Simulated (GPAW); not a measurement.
# TiNi (P4/mmm) in GPAW: further runs, part 2 of 2

GPAW 26.7.0. The steps go on from the part before.

## 6. Single point, PBEsol, collinear spin, antiferromagnetic start

Input file run.py:

```python
from ase import Atoms
from ase.dft.bandgap import bandgap
from ase.io import write
from ase.units import GPa
from gpaw import GPAW, PW, setup_paths

setup_paths.insert(0, '.')

atoms = Atoms(['Ni', 'Ti'],
              cell=[[2.735803, 0.0, 0.0],
                    [0.0, 2.735803, 0.0],
                    [0.0, 0.0, 3.58141]],
              scaled_positions=[[0.0, 0.0, 0.0],
                                [0.5, 0.5, 0.5]],
              pbc=True)
atoms.set_initial_magnetic_moments([2.5, -2.5])

calc = GPAW(mode=PW(600),
            xc='PBEsol',
            kpts={'size': (10, 10, 8), 'gamma': True},
            occupations={'name': 'fermi-dirac', 'width': 0.05},
            nbands=27,
            convergence={'density': 1e-05, 'energy': 1e-05},
            maxiter=150,
            txt='gpaw.txt')
atoms.calc = calc
energy = atoms.get_potential_energy()
forces = atoms.get_forces()
stress = atoms.get_stress()
calc.write('gs.gpw')
write('result.traj', atoms)
print(f'Energy: {energy:.6f} eV')
print('Forces (eV/A):')
print(forces.round(4))
print('Stress (GPa):', (stress / GPa).round(3))
print('Moments:', calc.get_magnetic_moments().round(3))
print('Fermi level:', round(calc.get_fermi_level(), 4), 'eV')
print(f'Gap: {bandgap(calc)[0]:.4f} eV, direct: {bandgap(calc, direct=True)[0]:.4f} eV')
```

Potentials or basis: PAW data sets generated in the run's folder for this functional, pw.

On the command line:

```
> gpaw-setup -f PBEsol Ni Ti
> OMP_NUM_THREADS=1 python run.py
```

gpaw.txt:

```text
__  _  _
 | _ |_)|_||  |
 |__||  | ||/\| - 26.7.0

Input parameters:
  mode=PW(ecut=600.0),
  convergence={'density': 1e-05, 'energy': 1e-05},
  kpts=MonkhorstPack(size=(10, 10, 8), gamma=True),
  maxiter=150,
  nbands=27,
  occupations=Occupations(name='fermi-dirac', width=0.05),
  xc=XC(name='PBEsol')

Diagonalizing LCAO Hamiltonian
Converting LCAO to pw mode
   .------.
  /|      |
 * |      |
 | |  Ti  |
 | .------.
 |/      /
 Ni-----*

Atoms  # Å, Bohr magnetons
|   | symbol |        x |        y |        z |    initial magnetic moments |
|---|--------|----------|----------|----------|-----------------------------|
| 0 |     Ni | 0.000000 | 0.000000 | 0.000000 | ( 0.0000,  0.0000,  2.5000) |
| 1 |     Ti | 1.367902 | 1.367902 | 1.790705 | ( 0.0000,  0.0000, -2.5000) |

Unit cell  # Å
[... 195 lines left out ...]
  Free energy:     -15.844372
  Extrapolated:    -15.834052

dipole moment: (-5.647330, -5.647330, -7.392858)  # |e|*Ang

Total magnetic moment: (0.000000, 0.000000, 0.000116)

Local magnetic moments
|        x |        y |         z |
|----------|----------|-----------|
| 0.000000 | 0.000000 | -0.000002 |  # Ni   0
| 0.000000 | 0.000000 |  0.000079 |  # Ti   1

Fermi level: 8.947
Eigenvalues  # (at kpt = [0.000, 0.000, 0.000])
| band index |      eig [eV] | occ [0-1] |      eig [eV] | occ [0-1] |
|------------|---------------|-----------|---------------|-----------|
|          0 |       -54.711 |     1.000 |       -54.711 |     1.000 |
|        ... |               |           |               |           |
|          6 |       -23.668 |     1.000 |       -23.668 |     1.000 |
|          7 |         1.309 |     1.000 |         1.309 |     1.000 |
|          8 |         5.055 |     1.000 |         5.055 |     1.000 |
|          9 |         5.549 |     1.000 |         5.549 |     1.000 |
|         10 |         7.128 |     1.000 |         7.128 |     1.000 |
|         11 |         7.128 |     1.000 |         7.128 |     1.000 |
[... 8 lines left out ...]
|         20 |        20.972 |     0.000 |        20.972 |     0.000 |
|         21 |        20.972 |     0.000 |        20.972 |     0.000 |
|        ... |               |           |               |           |
|         26 |        31.962 |     0.000 |        31.962 |     0.000 |

No gap
No difference between direct/indirect transitions

Forces  # eV/Ang
|       x |       y |       z |
|---------|---------|---------|
| 0.00000 | 0.00000 | 0.00000 |  # Ni   0
| 0.00000 | 0.00000 | 0.00000 |  # Ti   1

Stress tensor  # eV/Ang^3
|        x |        y |        z |
|----------|----------|----------|
| 0.032317 | 0.000000 | 0.000000 |
| 0.000000 | 0.032317 | 0.000000 |
| 0.000000 | 0.000000 | 0.046162 |

# Writing to gs.gpw (mode='')
```

stdout:

```text
Energy: -15.834052 eV
Forces (eV/A):
[[0. 0. 0.]
 [0. 0. 0.]]
Stress (GPa): [5.178 5.178 7.396 0.    0.    0.   ]
Moments: [-0.  0.]
Fermi level: 8.9471 eV
Gap: 0.0000 eV, direct: 0.0000 eV
```

What came out:

- Free energy: -15.8444 eV
- Pressure: -5.9 GPa
- Band gap on the k mesh: none (metal or under the smearing width)
- Net moment: 0.00 μB per cell

Levels at points of the mesh, in eV from the Fermi level:
Spin up:
| k point | band 10 | band 11 | band 12 | band 13 | band 14 | band 15 | band 16 | band 17 | band 18 | band 19 |
| --- | --- | --- | --- | --- | --- | --- | --- | --- | --- | --- |
| (0.00, 0.00, 0.00) | -3.40 | -1.82 | -1.82 | -1.16 | -0.27 | 0.70 | 2.97 | 2.97 | 3.40 | 3.80 |
| (0.00, 0.00, 0.50) | -2.82 | -1.62 | -1.58 | -1.58 | -1.10 | -1.04 | 1.79 | 1.95 | 1.95 | 3.30 |
| (0.50, 0.00, 0.00) | -2.50 | -2.41 | -1.66 | -1.44 | -0.75 | -0.38 | 0.44 | 1.57 | 2.67 | 5.25 |
| (0.50, 0.00, 0.50) | -1.97 | -1.89 | -1.87 | -0.22 | -0.04 | 0.22 | 0.58 | 2.34 | 3.00 | 3.14 |
| (0.50, 0.50, 0.00) | -3.26 | -3.26 | -0.70 | 0.14 | 2.13 | 2.13 | 2.22 | 2.22 | 2.45 | 4.36 |
| (0.50, 0.50, 0.50) | -2.52 | -2.52 | -1.47 | -1.47 | -1.43 | -0.69 | 2.76 | 4.36 | 7.03 | 8.45 |
Spin down:
```
           k point  band 10  band 11  band 12  band 13  band 14  band 15  band 16  band 17  band 18  band 19
(0.00, 0.00, 0.00)    -3.40    -1.82    -1.82    -1.16    -0.27     0.70     2.97     2.97     3.40     3.80
(0.00, 0.00, 0.50)    -2.82    -1.62    -1.58    -1.58    -1.10    -1.04     1.79     1.95     1.95     3.30
(0.50, 0.00, 0.00)    -2.50    -2.41    -1.66    -1.44    -0.75    -0.38     0.44     1.57     2.67     5.25
(0.50, 0.00, 0.50)    -1.97    -1.89    -1.87    -0.22    -0.04     0.22     0.58     2.34     3.00     3.14
(0.50, 0.50, 0.00)    -3.26    -3.26    -0.70     0.14     2.13     2.13     2.22     2.22     2.45     4.36
(0.50, 0.50, 0.50)    -2.52    -2.52    -1.47    -1.47    -1.43    -0.69     2.76     4.36     7.03     8.45
```

Caveat: the starting moments collapsed, and a magnetic state may lie lower; the stock nickel data set gives pressures a few GPa off other programs.

## 7. Summary

| spin | gap on the mesh (eV) | pressure (GPa) | moment (μB) |
| --- | --- | --- | --- |
| off | none | -5.9 | - |
| collinear, ferromagnetic start | none | -5.9 | 0.00 |
| collinear, antiferromagnetic start | none | -5.9 | 0.00 |

Alike in all rows: task single point; level PBEsol; potentials or basis PAW data sets generated in the run's folder for this functional, pw; cell as given; k mesh 10 × 10 × 8; cutoff (eV) 600; smearing fermi-dirac 0.05 eV.

Every run on the cell as given and a fine mesh finds a metal.

Caveats: the stock nickel data set gives pressures a few GPa off other programs.

Total energies depend on the potentials used, so only differences within one code and one set of settings carry meaning.
